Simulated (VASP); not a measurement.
The system is MnSe.

```
CELL_PARAMETERS angstrom
0.00000 2.91000 2.91000
5.82000 2.91000 2.91000
5.82000 5.82000 0.00000
ATOMIC_POSITIONS crystal
Mn 0.00000 0.00000 0.00000
Mn 0.00000 0.00000 0.50000
Se 0.75000 0.75000 0.00000
Se 0.75000 0.75000 0.50000
```

Base run:

* Program: VASP 6.6.1
* Functional: PBEsol
* Potentials or basis: VASP PAW PBE potentials, release 64 (Mn_pv, Se)
* Cutoff: 520 eV
* k mesh: 7 × 7 × 6
* Occupations: gaussian, width 0.05 eV
* Spin: collinear spin, ferromagnetic start
* Starting moments: [4.0, 4.0, 0.0, 0.0] μB
* Hubbard terms: Mn d U = 4 eV

Its results: band gap on the k mesh 0.78 eV; pressure 3.9 GPa; net moment 10.00 μB per cell; site moments Mn +4.57; Se +0.03 μB.

The run is repeated on the same cell with these changes: spin from collinear spin, ferromagnetic start to collinear spin, antiferromagnetic start; moments at the start from [4.0, 4.0, 0.0, 0.0] to [4.0, -4.0, 0.0, 0.0]. What comes out?

Band gap on the k mesh 2.23 eV; pressure 2.3 GPa; net moment 0.00 μB per cell; site moments Mn +4.49, -4.49; Se +0.00 μB.

Caveats: the PAW data sets were made with another functional, which shifts forces and pressure a little; an odd mesh through Γ misses points on the zone boundary, where band edges often lie.

Cost: of two timed runs behind this (PBEsol+U single point; inputs of 4 atoms), the shorter needed 14 min of wall time and the longer 16 min, on one MPI rank of Intel Xeon 6975P-C (Granite Rapids). Launch command: `mpirun -np 1 vasp_std > vasp.out`. The hosts were shared with other jobs, which can slow a run.
